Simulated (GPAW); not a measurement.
# Pt (Fm-3m) in GPAW: further runs, part 2 of 3

GPAW 26.7.0.

## 3. Relaxation of cell and atoms, BLYP+D3(BJ), target pressure 10 GPa, at which the enthalpy is minimised

Contents of run.py:

```python
from ase import Atoms
from ase.calculators.mixing import SumCalculator
from ase.filters import FrechetCellFilter
from ase.io import write
from ase.optimize import BFGS
from ase.units import GPa
from dftd3.ase import DFTD3
from gpaw import GPAW, PW, setup_paths

setup_paths.insert(0, '.')

atoms = Atoms(['Pt'],
              cell=[[0.0, 1.9609, 1.9609],
                    [1.9609, 0.0, 1.9609],
                    [1.9609, 1.9609, 0.0]],
              scaled_positions=[[0.0, 0.0, 0.0]],
              pbc=True)

calc = GPAW(mode=PW(600),
            xc='BLYP',
            kpts={'size': (12, 12, 12), 'gamma': True},
            occupations={'name': 'fermi-dirac', 'width': 0.05},
            nbands=17,
            convergence={'density': 1e-05, 'forces': 0.0001},
            eigensolver='davidson',
            maxiter=150,
            txt='gpaw.txt')
atoms.calc = SumCalculator([calc, DFTD3(method='blyp', damping='d3bj')])
opt = BFGS(FrechetCellFilter(atoms, scalar_pressure=10 * GPa), trajectory='relax.traj', logfile='-')
done = opt.run(fmax=0.02, steps=100)
calc.write('gs.gpw')
write('result.traj', atoms)
print('Converged:', done)
print('Cell:', atoms.cell.cellpar().round(4))
print('Volume:', round(atoms.get_volume(), 4))
print(atoms.get_scaled_positions().round(5))
```

Potentials or basis: PAW data sets generated in the run's folder for this functional, pw.

The run is started by

```bash
$ gpaw-setup -f BLYP Pt
$ OMP_NUM_THREADS=1 python run.py
```

gpaw.txt:

```text
__  _  _
 | _ |_)|_||  |
 |__||  | ||/\| - 26.7.0

Input parameters:
  mode=PW(ecut=600.0),
  convergence={'density': 1e-05, 'forces': 0.0001},
  eigensolver=Davidson(niter=2),
  kpts=MonkhorstPack(size=(12, 12, 12), gamma=True),
  maxiter=150,
  nbands=17,
  occupations=Occupations(name='fermi-dirac', width=0.05),
  xc=XC(name='BLYP')

Diagonalizing LCAO Hamiltonian
Converting LCAO to pw mode

       Pt

Atoms  # Å, Bohr magnetons
|   | symbol |        x |        y |        z |    initial magnetic moments |
|---|--------|----------|----------|----------|-----------------------------|
| 0 |     Pt | 0.000000 | 0.000000 | 0.000000 | ( 0.0000,  0.0000,  0.0000) |

Unit cell  # Å
| periodic |        x |        y |        z |  lengths |    angles |
|----------|----------|----------|----------|----------|-----------|
|      yes | 0.000000 | 1.960900 | 1.960900 | 2.773131 | 60.000000 |
|      yes | 1.960900 | 0.000000 | 1.960900 | 2.773131 | 60.000000 |
|      yes | 1.960900 | 1.960900 | 0.000000 | 2.773131 | 60.000000 |

Number of symmetries: 48
Symmetry operations  # r_c * U_cc + t_c -> r_c
|    | kind |            matrix            |
|----|------|------------------------------|
|  0 |  σ   |  1, 0, 0,  1, 0,-1,  1,-1, 0 |
|  1 |  C2  |  1, 0, 0,  1,-1, 0,  1, 0,-1 |
|  2 |  E   |  1, 0, 0,  0, 1, 0,  0, 0, 1 |
|  3 |  σ   |  1, 0, 0,  0, 0, 1,  0, 1, 0 |
|  4 |  C4  |  1, 0,-1,  1, 0, 0,  1,-1, 0 |
|  5 |  S6  |  1, 0,-1,  1,-1, 0,  1, 0, 0 |
|  6 |  σ   |  1, 0,-1,  0, 1,-1,  0, 0,-1 |
|  7 |  C3  |  1, 0,-1,  0, 0,-1,  0, 1,-1 |
|  8 |  S6  |  1,-1, 0,  1, 0, 0,  1, 0,-1 |
[... 141 lines left out ...]
convergence criteria:
- Maximum integral of absolute [dens]ity change: 1e-05 electrons / valence electron
- Maximum change in the atomic [forces] across last 2 cycles: 0.0001 eV/Ang OR
Maximum error relative to the maximum force is below inf
- Maximum [total energy] change in last 3 cyles: 0.0005 eV / valence electron
- Maximum integral of absolute [eigenst]ate change: 4e-08 eV^2 / valence electron
maximum number of iterations: 150

SCF iterations
|iter     | |      energy | eigst |  dens |force |
|---------|-|-------------|-------|-------|------|
|iter:   1| |   -5.620375 | +0.07 |       |      |
|iter:   2| |   -5.557458 | -2.03 | -1.28 |      |
|iter:   3| |   -5.287115 | -2.26 | -1.32 |      |
|iter:   4| |   -5.277013 | -3.86 | -2.14 |      |
|iter:   5| |   -5.274772 | -3.70 | -2.55 |      |
|iter:   6| |   -5.274808c| -4.78 | -3.55 |      |
|iter:   7| |   -5.274799c| -5.93 | -3.87 |      |
|iter:   8| |   -5.274799c| -7.48c| -4.49 |      |
|iter:   9| |   -5.274799c| -8.52c| -5.71c|      |
|iter:  10| |   -5.274799c| -9.68c| -6.00c|-23.00c|

Converged in 10 steps
Energy contributions relative to reference atoms: (reference = -500402.477562)

Energy contributions:
  Kinetic:           6.469745
  Coulomb:          -6.815635
  Zero:             -0.609427
  External:          0.000000
  Xc:               -4.311935
  Entropy:          -0.015096
  Spinorbit:         0.000000
  ----------------------------
  Free energy:      -5.282347
  Extrapolated:     -5.274799
[... 28 lines left out ...]
Stress tensor  # eV/Ang^3
|         x |         y |         z |
|-----------|-----------|-----------|
| -0.151303 | -0.000000 | -0.000000 |
| -0.000000 | -0.151303 | -0.000000 |
| -0.000000 | -0.000000 | -0.151303 |

Forces  # eV/Ang
|       x |        y |       z |
|---------|----------|---------|
| 0.00000 | -0.00000 | 0.00000 |  # Pt   0

Interpolating wave functions to new cell

       Pt

Atoms  # Å, Bohr magnetons
|   | symbol |        x |         y |        z |    initial magnetic moments |
|---|--------|----------|-----------|----------|-----------------------------|
| 0 |     Pt | 0.000000 | -0.000000 | 0.000000 | ( 0.0000,  0.0000,  0.0000) |

Unit cell  # Å
| periodic |        x |        y |        z |  lengths |    angles |
|----------|----------|----------|----------|----------|-----------|
|      yes | 0.000000 | 1.945066 | 1.945066 | 2.750739 | 60.000000 |
|      yes | 1.945066 | 0.000000 | 1.945066 | 2.750739 | 60.000000 |
|      yes | 1.945066 | 1.945066 | 0.000000 | 2.750739 | 60.000000 |

Number of symmetries: 48
Symmetry operations  # r_c * U_cc + t_c -> r_c
|    | kind |            matrix            |
|----|------|------------------------------|
|  0 |  σ   |  1, 0, 0,  1, 0,-1,  1,-1, 0 |
|  1 |  C2  |  1, 0, 0,  1,-1, 0,  1, 0,-1 |
|  2 |  E   |  1, 0, 0,  0, 1, 0,  0, 0, 1 |
|  3 |  σ   |  1, 0, 0,  0, 0, 1,  0, 1, 0 |
|  4 |  C4  |  1, 0,-1,  1, 0, 0,  1,-1, 0 |
|  5 |  S6  |  1, 0,-1,  1,-1, 0,  1, 0, 0 |
|  6 |  σ   |  1, 0,-1,  0, 1,-1,  0, 0,-1 |
|  7 |  C3  |  1, 0,-1,  0, 0,-1,  0, 1,-1 |
|  8 |  S6  |  1,-1, 0,  1, 0, 0,  1, 0,-1 |
[... 141 lines left out ...]
convergence criteria:
- Maximum integral of absolute [dens]ity change: 1e-05 electrons / valence electron
- Maximum change in the atomic [forces] across last 2 cycles: 0.0001 eV/Ang OR
Maximum error relative to the maximum force is below inf
- Maximum [total energy] change in last 3 cyles: 0.0005 eV / valence electron
- Maximum integral of absolute [eigenst]ate change: 4e-08 eV^2 / valence electron
maximum number of iterations: 150

SCF iterations
|iter     | |      energy | eigst |  dens |force |
|---------|-|-------------|-------|-------|------|
|iter:   1| |   -5.232048 |       |       |      |
|iter:   2| |   -5.227013 | -4.63 | -1.81 |      |
|iter:   3| |   -5.209732 | -3.61 | -1.86 |      |
|iter:   4| |   -5.210429 | -4.69 | -2.73 |      |
|iter:   5| |   -5.210873c| -4.49 | -3.01 |      |
|iter:   6| |   -5.210873c| -6.27 | -3.99 |      |
|iter:   7| |   -5.210873c| -7.23 | -4.23 |      |
|iter:   8| |   -5.210873c| -9.26c| -5.65c|      |
|iter:   9| |   -5.210873c|-10.43c| -5.96c|-24.91c|

Converged in 9 steps
Energy contributions relative to reference atoms: (reference = -500402.477562)

Energy contributions:
  Kinetic:           9.906506
  Coulomb:          -9.779255
  Zero:             -0.617965
  External:          0.000000
  Xc:               -4.712811
  Entropy:          -0.014694
  Spinorbit:         0.000000
  ----------------------------
  Free energy:      -5.218220
  Extrapolated:     -5.210873
[... 28 lines left out ...]
Stress tensor  # eV/Ang^3
|         x |         y |         z |
|-----------|-----------|-----------|
| -0.202726 |  0.000000 |  0.000000 |
|  0.000000 | -0.202726 |  0.000000 |
|  0.000000 |  0.000000 | -0.202726 |

Forces  # eV/Ang
|       x |       y |        z |
|---------|---------|----------|
| 0.00000 | 0.00000 | -0.00000 |  # Pt   0

Interpolating wave functions to new cell

       Pt

Atoms  # Å, Bohr magnetons
|   | symbol |        x |        y |        z |    initial magnetic moments |
|---|--------|----------|----------|----------|-----------------------------|
| 0 |     Pt | 0.000000 | 0.000000 | 0.000000 | ( 0.0000,  0.0000,  0.0000) |

Unit cell  # Å
| periodic |        x |        y |        z |  lengths |    angles |
|----------|----------|----------|----------|----------|-----------|
|      yes | 0.000000 | 1.947565 | 1.947565 | 2.754273 | 60.000000 |
|      yes | 1.947565 | 0.000000 | 1.947565 | 2.754273 | 60.000000 |
|      yes | 1.947565 | 1.947565 | 0.000000 | 2.754273 | 60.000000 |

Number of symmetries: 48
Symmetry operations  # r_c * U_cc + t_c -> r_c
|    | kind |            matrix            |
|----|------|------------------------------|
|  0 |  σ   |  1, 0, 0,  1, 0,-1,  1,-1, 0 |
|  1 |  C2  |  1, 0, 0,  1,-1, 0,  1, 0,-1 |
|  2 |  E   |  1, 0, 0,  0, 1, 0,  0, 0, 1 |
|  3 |  σ   |  1, 0, 0,  0, 0, 1,  0, 1, 0 |
|  4 |  C4  |  1, 0,-1,  1, 0, 0,  1,-1, 0 |
|  5 |  S6  |  1, 0,-1,  1,-1, 0,  1, 0, 0 |
|  6 |  σ   |  1, 0,-1,  0, 1,-1,  0, 0,-1 |
|  7 |  C3  |  1, 0,-1,  0, 0,-1,  0, 1,-1 |
|  8 |  S6  |  1,-1, 0,  1, 0, 0,  1, 0,-1 |
[... 141 lines left out ...]
convergence criteria:
- Maximum integral of absolute [dens]ity change: 1e-05 electrons / valence electron
- Maximum change in the atomic [forces] across last 2 cycles: 0.0001 eV/Ang OR
Maximum error relative to the maximum force is below inf
- Maximum [total energy] change in last 3 cyles: 0.0005 eV / valence electron
- Maximum integral of absolute [eigenst]ate change: 4e-08 eV^2 / valence electron
maximum number of iterations: 150

SCF iterations
|iter     | |      energy | eigst |  dens |force |
|---------|-|-------------|-------|-------|------|
|iter:   1| |   -5.222674 |       |       |      |
|iter:   2| |   -5.222550 | -6.05 | -2.62 |      |
|iter:   3| |   -5.222121c| -5.21 | -2.67 |      |
|iter:   4| |   -5.222137c| -6.33 | -3.54 |      |
|iter:   5| |   -5.222146c| -6.09 | -3.80 |      |
|iter:   6| |   -5.222146c| -7.88c| -4.80 |      |
|iter:   7| |   -5.222146c| -8.84c| -5.02c|      |
|iter:   8| |   -5.222146c|-10.93c| -6.46c|-23.85c|

Converged in 8 steps
Energy contributions relative to reference atoms: (reference = -500402.477562)

Energy contributions:
  Kinetic:           9.344022
  Coulomb:          -9.294557
  Zero:             -0.616522
  External:          0.000000
  Xc:               -4.647713
  Entropy:          -0.014753
  Spinorbit:         0.000000
  ----------------------------
  Free energy:      -5.229523
  Extrapolated:     -5.222146
[... 28 lines left out ...]
Stress tensor  # eV/Ang^3
|         x |         y |         z |
|-----------|-----------|-----------|
| -0.194179 | -0.000000 | -0.000000 |
| -0.000000 | -0.194179 |  0.000000 |
| -0.000000 |  0.000000 | -0.194179 |

Forces  # eV/Ang
|       x |        y |        z |
|---------|----------|----------|
| 0.00000 | -0.00000 | -0.00000 |  # Pt   0

# Writing to gs.gpw (mode='')
```

Results:

- Free energy: -7.0839 eV
- Relaxed volume: 14.77 Å³/atom
- Relaxed cell: a = 2.754 Å, b = 2.754 Å, c = 2.754 Å, α = 60.00°, β = 60.00°, γ = 60.00°
- Space group after relaxing (to 0.05 Å): Fm-3m (No. 225)
- Energy change on relaxing (the enthalpy is what falls): +13.2 meV/atom
- Ionic steps: 3
- Pressure after relaxing: 10.0 GPa
- Band gap on the k mesh: none (metal or under the smearing width)
- Dispersion energy per atom: -1.854 eV

Step by step:
| step | energy change (eV) | largest force (eV/Å) | pressure (GPa) | volume (Å³) |
| --- | --- | --- | --- | --- |
| 1 | 0.0000 | 0.0000 | 3.97 | 15.08 |
| 2 | 0.0169 | 0.0000 | 11.16 | 14.72 |
| 3 | 0.0132 | 0.0000 | 9.96 | 14.77 |

Final structure:
```xyz
1
Lattice="0.0000 1.9476 1.9476 1.9476 0.0000 1.9476 1.9476 1.9476 0.0000" Properties=species:S:1:pos:R:3 pbc="T T T"
Pt    0.0000    0.0000    0.0000
```

Caveat: the real-space grid changes only in steps as the cell moves; pairwise dispersion overbinds metals, which lowers pressure and volume. Spin-orbit coupling is left out, which matters for the levels of Pt.

(Part 2 of 3 ends here.)
